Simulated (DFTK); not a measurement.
The system is NbB2.

```
Nb B
1.0
     3.08600    0.00000    0.00000
    -1.54300    2.67255    0.00000
     0.00000    0.00000    3.30600
Nb B
1 2
Direct
  0.00000 0.00000 0.00000
  0.66667 0.33333 0.50000
  0.33333 0.66667 0.50000
```

| Property | Result |
| --- | --- |
| Program | DFTK 0.8.2 |
| Task | single point |
| Functional | PBE |
| Potentials or basis | dojo.nc.sr.pbe.v0_4_1.standard.upf (PBE) |
| Cutoff | 1116 eV |
| k mesh | 10 × 10 × 8 |
| Occupations | fermi-dirac, width 0.05 eV |
| Spin | no spin polarisation |

On this cell: pressure 6.4 GPa; largest force under 0.003 eV/Å; band gap on the k mesh none (metal or under the smearing width).

The same run follows on a disturbed copy (atoms moved at random, drawn with an rms of 0.05 Å):

```
Nb B
1.0
     3.08600    0.00000    0.00000
    -1.54300    2.67255    0.00000
     0.00000    0.00000    3.30600
Nb B
1 2
Direct
  0.99811 0.99417 0.01043
  0.66036 0.33009 0.49481
  0.34040 0.65553 0.51806
```

Question: What changes?

Answer: The energy (extrapolated to zero smearing) moves by +13.9 meV/atom; pressure 6.9 GPa; largest force 0.939 eV/Å; band gap on the k mesh none (metal or under the smearing width).

Forces on the atoms (eV/Å):
```
Nb   0.104 -0.040 -0.209
B    0.682 -0.300  0.572
B   -0.786  0.339 -0.363
```

Stress tensor (GPa, compression positive):
```
 7.26 -0.14  0.10
-0.14  7.01 -0.03
 0.10 -0.03  6.51
```

Of two timed runs behind this (PBE single point; inputs of 3 atoms), the shorter took 96 s of wall time and the longer 14 min, on one thread of Intel Xeon 6975P-C (Granite Rapids). Launch command: `julia --threads=1 run.jl`. The hosts were shared, so the times are rough.
